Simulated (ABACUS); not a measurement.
# Ga (P2_1/m) in ABACUS: equation of state

Aim: energy against volume of Ga in PBE, for its equilibrium volume and stiffness.

Everything below comes from runs of ABACUS 3.10.1. Logs are shortened: lines on timing, memory, paths and dates and some standing lists are left out, and cuts for length are marked.

### 1 Starting point

Symmetry: P2_1/m, No. 11, monoclinic system. Conventional cell: a = 2.778 Å, b = 3.282 Å, c = 4.210 Å, α = 90.00°, β = 108.61°, γ = 90.00°. Around Ga (site symmetry m) lie 8 Ga at 2.71 to 2.84 Å.

This isn't the form of Ga at room conditions, which is orthorhombic.

### 2 Equation of state, PBE, 17.10 Å³/atom (volume scaled by 0.94)

Input file INPUT:

```
INPUT_PARAMETERS
suffix              Ga
calculation         scf
basis_type          pw
pseudo_dir          ./
symmetry            1
dft_functional      pbe
ecutwfc             81
pseudo_rcut         10
nspin               1
nbands              17
ks_solver           dav
smearing_method     fd
smearing_sigma      0.00367493
scf_thr             1e-08
scf_nmax            100
mixing_type         broyden
mixing_beta         0.7
cal_force           1
cal_stress          1
kpar                4
```

Input file STRU:

```
ATOMIC_SPECIES
Ga 69.7230 Ga.upf

LATTICE_CONSTANT
1.8897261246

LATTICE_VECTORS
2.7217036785 0.0000000000 0.0000000000
0.0000000000 3.2146183849 0.0000000000
-1.3160064422 0.0000000000 3.9088161735

ATOMIC_POSITIONS
Direct

Ga
0.0
2
0.1345962700 0.7500000000 0.7701668300 1 1 1
0.8654037300 0.2500000000 0.2298331700 1 1 1
```

Input file KPT:

```
K_POINTS
0
Gamma
10 8 7 0 0 0
```

Potentials or basis: PseudoDojo NC SR 0.4.1 PBE standard, plane waves.

Command:

```bash
$ OMP_NUM_THREADS=1 mpirun -np 4 abacus > log
```

running log:

```text
ABACUS v3.10.1

               Atomic-orbital Based Ab-initio Computation at UStc

 ------------------------------------------------------------------------------------

 READING GENERAL INFORMATION
                           global_out_dir = OUT.Ga/
                           global_in_card = INPUT
                               pseudo_dir = ./
                              orbital_dir =
                                    DSIZE = 4
                                    GSIZE = 1

 READING UNITCELL INFORMATION
                                    ntype = 1
                  lattice constant (Bohr) = 1.88973
              lattice constant (Angstrom) = 1

 READING ATOM TYPE 1
                               atom label = Ga
                      L=0, number of zeta = 1
                      L=1, number of zeta = 1
                      L=2, number of zeta = 1
             number of atom for this type = 2

                        TOTAL ATOM NUMBER = 2
DIRECT COORDINATES
    atom                   x                   y                   z     mag                  vx                  vy                  vz
taud_Ga1            0.1345962700        0.7500000000        0.7701668300  0.0000        0.0000000000        0.0000000000        0.0000000000
taud_Ga2            0.8654037300        0.2500000000        0.2298331700  0.0000        0.0000000000        0.0000000000        0.0000000000

                          Volume (Bohr^3) = 230.787
                             Volume (A^3) = 34.1991

 Lattice vectors: (Cartesian coordinate: in unit of a_0)
              +2.7217                  +0                  +0
                   +0            +3.21462                  +0
             -1.31601                  +0            +3.90882
 Reciprocal vectors: (Cartesian coordinate: in unit of 2 pi/a_0)
            +0.367417                  -0           +0.123701
                   -0           +0.311079                  -0
                   +0                  -0           +0.255832
 The esolver type has been set to : ksdft_pw

                PAO radial cut off (Bohr) = 10

 Read in pseudopotential file is Ga.upf
                     pseudopotential type = NC
          exchange-correlation functional = PBE
                 nonlocal core correction = 1
                        valence electrons = 13
                                     lmax = 2
                           number of zeta = 3
                     number of projectors = 6
                           L of projector = 0
                           L of projector = 0
                           L of projector = 1
                           L of projector = 1
                           L of projector = 2
                           L of projector = 2
     initial pseudo atomic orbital number = 18

 SETUP THE ELECTRONS NUMBER
            electron number of element Ga = 13
      total electron number of element Ga = 26
            AUTOSET number of electrons:  = 26
                           occupied bands = 13
                                   NBANDS = 17
                                   NLOCAL = 18

%%%%%%%%%%%%%%%%%%%%%%%%%%%%%%%%%%%%%%%%%%%%%%%%%%%%%%%%%%%%%%%%%%%%%%%%%%%%%%%%%%%%%%%%%%%%%%%%%%%%%%%%%%
 Warning: the number of valence electrons in pseudopotential > 3 for Ga: [Ar] 3d10 4s2 4p1
 Pseudopotentials with additional electrons can yield (more) accurate outcomes, but may be less efficient.
 If you're confident that your chosen pseudopotential is appropriate, you can safely ignore this warning.
%%%%%%%%%%%%%%%%%%%%%%%%%%%%%%%%%%%%%%%%%%%%%%%%%%%%%%%%%%%%%%%%%%%%%%%%%%%%%%%%%%%%%%%%%%%%%%%%%%%%%%%%%%

 SETUP THE PLANE WAVE BASIS
 energy cutoff for charge/potential (unit:Ry) = 324
            fft grid for charge/potential = [ 30, 36, 45 ]
                        fft grid division = [ 1, 1, 1 ]
        big fft grid for charge/potential = [ 30, 36, 45 ]
                                     nbxx = 48600
                                     nrxx = 48600

 SETUP PLANE WAVES FOR CHARGE/POTENTIAL
                    number of plane waves = 22755
                         number of sticks = 807

 PARALLEL PW FOR CHARGE/POTENTIAL
     PROC   COLUMNS(POT)             PW
        1            807          22755
 --------------- sum -------------------
        1            807          22755
                            number of |g| = 5943
                                  max |g| = 29.3054
                                  min |g| = 0

----------- Double Check Mixing Parameters Begin ------------
mixing_type: broyden
mixing_beta: 0.7
mixing_gg0: 1
mixing_gg0_min: 0.1
mixing_ndim: 8
----------- Double Check Mixing Parameters End ------------

[... 37 lines left out ...]
                                       C2 = 1
                                       C3 = 0
                                       C4 = 0
                                       C6 = 0
                                       S1 = 1
                                       S3 = 0
                                       S4 = 0
                                       S6 = 0
               POINT GROUP IN SPACE GROUP = C_2h

 SETUP K-POINTS
                                    nspin = 1
                   Input type of k points = Monkhorst-Pack(Gamma)
                                   nkstot = 560
                       right hand lattice = 1
(for reciprocal lattice: )
                             BRAVAIS TYPE = 12
                     BRAVAIS LATTICE NAME = 12. Monoclinic P (simple)
                                    ibrav = 12
                       right hand lattice = 1
(for k-lattice: )
                             BRAVAIS TYPE = 12
                     BRAVAIS LATTICE NAME = 12. Monoclinic P (simple)
                                    ibrav = 12
                       right hand lattice = 1
                        ROTATION MATRICES = 4
                               nkstot_ibz = 180
K-POINTS REDUCTION ACCORDING TO SYMMETRY
     IBZ    DIRECT_X    DIRECT_Y    DIRECT_Z  WEIGHT  ibz2bz
       1  0.00000000  0.00000000  0.00000000  0.0018       0
       2  0.10000000  0.00000000  0.00000000  0.0036       1
       3  0.20000000  0.00000000  0.00000000  0.0036       2
       4  0.30000000  0.00000000  0.00000000  0.0036       3
       5  0.40000000  0.00000000  0.00000000  0.0036       4
       6  0.50000000  0.00000000  0.00000000  0.0018       5
[... 22 lines left out ...]
      29  0.40000000  0.50000000  0.00000000  0.0036      44
      30  0.50000000  0.50000000  0.00000000  0.0018      45
[... 150 further k points ...]

                               nkstot now = 180
[... K-POINTS DIRECT COORDINATES: 180 rows ...]

           k-point number in this process = 45
       minimum distributed K point number = 45
[... stars of the k points ...]

[... K-POINTS CARTESIAN COORDINATES: 45 rows ...]

[... K-POINTS DIRECT COORDINATES: 45 rows ...]

 SETUP PLANE WAVES FOR WAVE FUNCTIONS
     energy cutoff for wavefunc (unit:Ry) = 81
              fft grid for wave functions = [ 30, 36, 45 ]
                    number of plane waves = 3695
                         number of sticks = 239

 PARALLEL PW FOR WAVE FUNCTIONS
     PROC   COLUMNS(POT)             PW
        1            239           3695
 --------------- sum -------------------
        1            239           3695

 SETUP NONLOCAL PSEUDOPOTENTIALS IN PLANE WAVE BASIS
 Ga non-local projectors:
 projector 1 L=0
 projector 2 L=0
 projector 3 L=1
 projector 4 L=1
 projector 5 L=2
 projector 6 L=2
      TOTAL NUMBER OF NONLOCAL PROJECTORS = 36

 Init Non-Local PseudoPotential table :
 Init Non-Local-Pseudopotential done.

                                     npwx = 2853

 Make real space PAO into reciprocal space.
       max mesh points in Pseudopotential = 1001
     dq(describe PAO in reciprocal space) = 0.01
                                    max q = 1084

 number of pseudo atomic orbitals for Ga is 3
WARNING: norm of atomic wavefunction # 2 of atomic type Ga is 0.999997, renormalized
WARNING: norm of atomic wavefunction # 3 of atomic type Ga is 0.998668, renormalized

 -------------------------------------------
 SELF-CONSISTENT
 -------------------------------------------
                                 init_chg = atomic

 PW ALGORITHM --------------- ION=   1  ELEC=   1--------------------------------
 Notice: Threshold on eigenvalues was too large.
 hsover_error=0.26 > DRHO=0.016618
 Origin diag ethr = 0.01
 New diag ethr = 6.39154e-05

 Density error is 0.0171553761526
                          Error Threshold = 6.3915435051e-05
----------------------------------------------------------
     Energy           Rydberg                 eV
----------------------------------------------------------
 E_KohnSham     -305.8796498857      -4161.7061406911
 E_Harris       -307.5446747158      -4184.3599656919
 E_Fermi        0.9169727119         12.4760537925
----------------------------------------------------------
[... 63 lines left out ...]
 Density error is 8.62743012923e-10
                          Error Threshold = 5.04944620439e-10
----------------------------------------------------------
     Energy           Rydberg                 eV
----------------------------------------------------------
 E_KohnSham     -305.8830940625      -4161.7530011194
 E_KS(sigma->0) -305.8829136047      -4161.7505458661
 E_Harris       -305.8829799293      -4161.7514482582
 E_band         -0.6006274744        -8.1719560274
 E_one_elec     -100.6618090760      -1369.5741744222
 E_Hartree      77.0445650692        1048.2450848728
 E_xc           -83.8016579224       -1140.1800495920
 E_Ewald        -198.4638312177      -2700.2389514715
 E_entropy(-TS) -0.0003609154        -0.0049105065
 E_descf        0.0000000000         0.0000000000
 E_exx          0.0000000000         0.0000000000
 E_Fermi        0.9083574977         12.3588377900
----------------------------------------------------------

 charge density convergence is achieved
 final etot is -4161.7530011 eV
 EFERMI = 12.35883779 eV

 STATE ENERGY(eV) AND OCCUPATIONS    NSPIN == 1
 1/45 kpoint (Cartesian) = 0.0000 0.0000 0.0000 (2851 pws)
       1       -2.96540     0.00357143
       2       -2.95316     0.00357143
       3       -2.90741     0.00357143
       4       -2.88223     0.00357143
       5       -2.59111     0.00357143
       6       -2.57436     0.00357143
[... 9 lines left out ...]
      16        21.9572    1.52108e-86
[... 82 lines left out ...]
       4       -2.78264     0.00357143
       5       -2.74626     0.00357143
       6       -2.59189     0.00357143
[... 9 lines left out ...]
      16        19.3060    1.62444e-63
      17        21.4324    5.50224e-82

[... levels at 39 further k points ...]

------------------------------------------------------------------------------------------
 TOTAL-FORCE (eV/Angstrom)
------------------------------------------------------------------------------------------
                       Ga1        -0.0024453795         0.0000000000        -0.1113718006
                       Ga2         0.0024453795         0.0000000000         0.1113718006
------------------------------------------------------------------------------------------

----------------------------------------------------------------
 TOTAL-STRESS (KBAR)
----------------------------------------------------------------
        85.8813866107         0.0000000000        -4.4685629906
         0.0000000000        65.0692380717         0.0000000000
        -4.4685629906         0.0000000000        80.5694609972
----------------------------------------------------------------
 TOTAL-PRESSURE: 77.173362 KBAR

 --------------------------------------------
 !FINAL_ETOT_IS -4161.7530011193830433 eV
 --------------------------------------------
```

Run time: 39 s. Hardware: 4 MPI ranks of Intel Xeon Platinum 8488C (Sapphire Rapids), shared host; peak memory 0.44 GiB.

What came out:

| Quantity | Value |
| --- | --- |
| Free energy | -4161.7530 eV |
| Pressure | 7.7 GPa |
| Largest force | 0.111 eV/Å |
| Band gap on the k mesh | none (metal or under the smearing width) |

### 3 Equation of state, PBE, 17.46 Å³/atom (volume scaled by 0.96)

INPUT is that of step 2.

Input file STRU:

```
ATOMIC_SPECIES
Ga 69.7230 Ga.upf

LATTICE_CONSTANT
1.8897261246

LATTICE_VECTORS
2.7408712373 0.0000000000 0.0000000000
0.0000000000 3.2372572885 0.0000000000
-1.3252743986 0.0000000000 3.9363439549

ATOMIC_POSITIONS
Direct

Ga
0.0
2
0.1345962700 0.7500000000 0.7701668300 1 1 1
0.8654037300 0.2500000000 0.2298331700 1 1 1
```

KPT is that of step 2.

Potentials or basis: PseudoDojo NC SR 0.4.1 PBE standard, plane waves.

Command:

```bash
$ OMP_NUM_THREADS=1 mpirun -np 4 abacus > log
```

Wall time 38 s (4 MPI ranks of Intel Xeon Platinum 8488C (Sapphire Rapids), shared host); peak memory 0.44 GiB.

Results (log left out):

| Property | Result |
| --- | --- |
| Free energy | -4161.7842 eV |
| Pressure | 6.0 GPa |
| Largest force | 0.103 eV/Å |
| Band gap on the k mesh | none (metal or under the smearing width) |

### 4 Equation of state, PBE, 17.83 Å³/atom (volume scaled by 0.98)

INPUT is that of step 3.

Input file STRU:

```
ATOMIC_SPECIES
Ga 69.7230 Ga.upf

LATTICE_CONSTANT
1.8897261246

LATTICE_VECTORS
2.7597743949 0.0000000000 0.0000000000
0.0000000000 3.2595839063 0.0000000000
-1.3344145108 0.0000000000 3.9634920125

ATOMIC_POSITIONS
Direct

Ga
0.0
2
0.1345962700 0.7500000000 0.7701668300 1 1 1
0.8654037300 0.2500000000 0.2298331700 1 1 1
```

KPT is that of step 3.

Command:

```bash
$ OMP_NUM_THREADS=1 mpirun -np 4 abacus > log
```

Wall time 32 s (4 MPI ranks of Intel Xeon Platinum 8488C (Sapphire Rapids), shared host); peak memory 0.44 GiB.

Results (log left out):

- Free energy: -4161.8081 eV
- Pressure: 4.5 GPa
- Largest force: 0.094 eV/Å
- Band gap on the k mesh: none (metal or under the smearing width)

### 5 Equation of state, PBE, 18.19 Å³/atom

INPUT is that of step 4.

Input file STRU:

```
ATOMIC_SPECIES
Ga 69.7230 Ga.upf

LATTICE_CONSTANT
1.8897261246

LATTICE_VECTORS
2.7784220849 0.0000000000 0.0000000000
0.0000000000 3.2816087900 0.0000000000
-1.3434310986 0.0000000000 3.9902731763

ATOMIC_POSITIONS
Direct

Ga
0.0
2
0.1345962700 0.7500000000 0.7701668300 1 1 1
0.8654037300 0.2500000000 0.2298331700 1 1 1
```

KPT is that of step 4.

Command:

```bash
$ OMP_NUM_THREADS=1 mpirun -np 4 abacus > log
```

Run time: 22 s. Hardware: 4 MPI ranks of Intel Xeon Platinum 8488C (Sapphire Rapids), shared host; peak memory 0.44 GiB.

Results (log left out):

```
Free energy            : -4161.8255 eV
Pressure               : 3.1 GPa
Largest force          : 0.086 eV/Å
Band gap on the k mesh : none (metal or under the smearing width)
```

### 6 Equation of state, PBE, 18.55 Å³/atom (volume scaled by 1.02)

INPUT is that of step 5.

Input file STRU:

```
ATOMIC_SPECIES
Ga 69.7230 Ga.upf

LATTICE_CONSTANT
1.8897261246

LATTICE_VECTORS
2.7968227674 0.0000000000 0.0000000000
0.0000000000 3.3033419319 0.0000000000
-1.3523282526 0.0000000000 4.0166995966

ATOMIC_POSITIONS
Direct

Ga
0.0
2
0.1345962700 0.7500000000 0.7701668300 1 1 1
0.8654037300 0.2500000000 0.2298331700 1 1 1
```

KPT is that of step 5.

Potentials or basis: PseudoDojo NC SR 0.4.1 PBE standard, plane waves.

Command:

```bash
$ OMP_NUM_THREADS=1 mpirun -np 4 abacus > log
```

It took 23 s on 4 MPI ranks of Intel Xeon Platinum 8488C (Sapphire Rapids), shared host; peak memory 0.44 GiB.

The run converged. Its results:

```
Free energy            : -4161.8370 eV
Pressure               : 1.9 GPa
Largest force          : 0.078 eV/Å
Band gap on the k mesh : none (metal or under the smearing width)
```

### 7 Equation of state, PBE, 18.92 Å³/atom (volume scaled by 1.04)

INPUT is that of step 6.

Input file STRU:

```
ATOMIC_SPECIES
Ga 69.7230 Ga.upf

LATTICE_CONSTANT
1.8897261246

LATTICE_VECTORS
2.8149844631 0.0000000000 0.0000000000
0.0000000000 3.3247928052 0.0000000000
-1.3611098509 0.0000000000 4.0427827924

ATOMIC_POSITIONS
Direct

Ga
0.0
2
0.1345962700 0.7500000000 0.7701668300 1 1 1
0.8654037300 0.2500000000 0.2298331700 1 1 1
```

KPT is that of step 6.

Command:

```bash
$ OMP_NUM_THREADS=1 mpirun -np 4 abacus > log
```

It took 25 s on 4 MPI ranks of Intel Xeon Platinum 8488C (Sapphire Rapids), shared host; peak memory 0.48 GiB.

Results (log left out):

```yaml
Free_energy: -4161.8433 eV
Pressure: 0.8 GPa
Largest_force: 0.070 eV/Å
Band_gap_on_the_k_mesh: none (metal or under the smearing width)
```

### 8 Equation of state, PBE, 19.28 Å³/atom (volume scaled by 1.06)

INPUT is that of step 7.

Input file STRU:

```
ATOMIC_SPECIES
Ga 69.7230 Ga.upf

LATTICE_CONSTANT
1.8897261246

LATTICE_VECTORS
2.8329147839 0.0000000000 0.0000000000
0.0000000000 3.3459704005 0.0000000000
-1.3697795742 0.0000000000 4.0685336955

ATOMIC_POSITIONS
Direct

Ga
0.0
2
0.1345962700 0.7500000000 0.7701668300 1 1 1
0.8654037300 0.2500000000 0.2298331700 1 1 1
```

KPT is that of step 7.

Command:

```bash
$ OMP_NUM_THREADS=1 mpirun -np 4 abacus > log
```

Run time: 25 s. Hardware: 4 MPI ranks of Intel Xeon Platinum 8488C (Sapphire Rapids), shared host; peak memory 0.48 GiB.

It converged, with:

| Quantity | Value |
| --- | --- |
| Free energy | -4161.8448 eV |
| Pressure | -0.2 GPa |
| Largest force | 0.062 eV/Å |
| Band gap on the k mesh | none (metal or under the smearing width) |

### 9 Equation of state, PBE

Potentials or basis: PseudoDojo NC SR 0.4.1 PBE standard, plane waves.

No new run: the results of the series are fitted here.

Results:

```yaml
Equilibrium_volume: "19.23 Å³/atom (rough: see the caveat)"
Bulk_modulus_at_fixed_shape_and_positions: 50 GPa (rough)
```

Energy against volume, from the lowest point:
```tsv
volume (Å³/atom)	energy (meV/atom)
17.100	45.91
17.463	30.29
17.827	18.34
18.191	9.68
18.555	3.93
18.919	0.77
19.283	0.00
```

Caveat: the minimum lies near or beyond the end of the volumes run; the cell was scaled at fixed shape and fractional positions, which overstates the stiffness of a crystal with free parameters, most of all of layers and chains.
